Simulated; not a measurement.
# Fe2B under changes of volume

One of the cells (9.187 Å³/atom); the others are scaled copies at fixed shape and fractional positions:

```
Fe B
1.0
    -2.54950    2.54950    2.12000
     2.54950   -2.54950    2.12000
     2.54950    2.54950   -2.12000
Fe B
4 2
Direct
  0.66700 0.83300 0.50000
  0.83300 0.33300 0.16600
  0.33300 0.16700 0.50000
  0.16700 0.66700 0.83400
  0.25000 0.25000 0.00000
  0.75000 0.75000 0.00000
```

| Quantity | Value |
| --- | --- |
| Program | unnamed code |
| Functional | PBE |
| Potentials or basis | built-in PAW |
| Cutoff | 420 eV (not typed: the program's choice for these potentials) |
| k mesh | 8 × 8 × 8 |
| Occupations | fermi-dirac, width 0.05 eV |
| Spin | collinear spin, ferromagnetic start |
| Starting moments | [3.0, 3.0, 3.0, 3.0, 0.0, 0.0] μB |

```csv
volume (Å³/atom),energy over the lowest point (meV/atom),pressure (GPa),moment (μB per cell),largest force (eV/Å)
8.635,11.08,10.1,6.82,0.184
8.819,?,?,?,?
9.003,0.00,-0.5,7.31,0.060
9.187,3.19,-4.9,7.54,0.008
9.370,11.07,-8.7,7.79,0.041
9.554,23.00,-12.1,8.03,0.090
9.738,38.62,-15.2,8.24,0.139
```

Problem. What does the run at 8.819 Å³/atom give?

Solution. Energy over the lowest point 2.41 meV/atom; pressure 4.6 GPa; moment 7.09 μB per cell; largest force 0.118 eV/Å.

Worked out: A Birch-Murnaghan fit of order 3 (a polynomial in V^(-2/3)) to the other rows has its minimum at 8.99 Å³/atom with B0 = V·E''(V) = 237 GPa and B' = 6.0 at fixed shape and positions, which overstates the stiffness. It gives 2.37 meV/atom at 8.819 Å³/atom, against the run's 2.41, and -dE/dV = 4.7 GPa, against 4.6. A straight line through the other rows of the moment, of slope 1.3 μB per Å³/atom, gives 7.07 μB, against the run's 7.09.

Energies are extrapolated to zero smearing.

Cost: 7 timed runs behind this (PBE single point; inputs of 6 atoms) needed 12 to 15 s of wall time each (median 13 s), on 2 threads of Arm Neoverse V2. Launch command: `dft run input.yaml --threads 2 --pin off --max-ram 5120MiB --backend cpu --events-out ev --progress --plain --runs-dir out`. The hosts were shared with other jobs. The program was a development build.
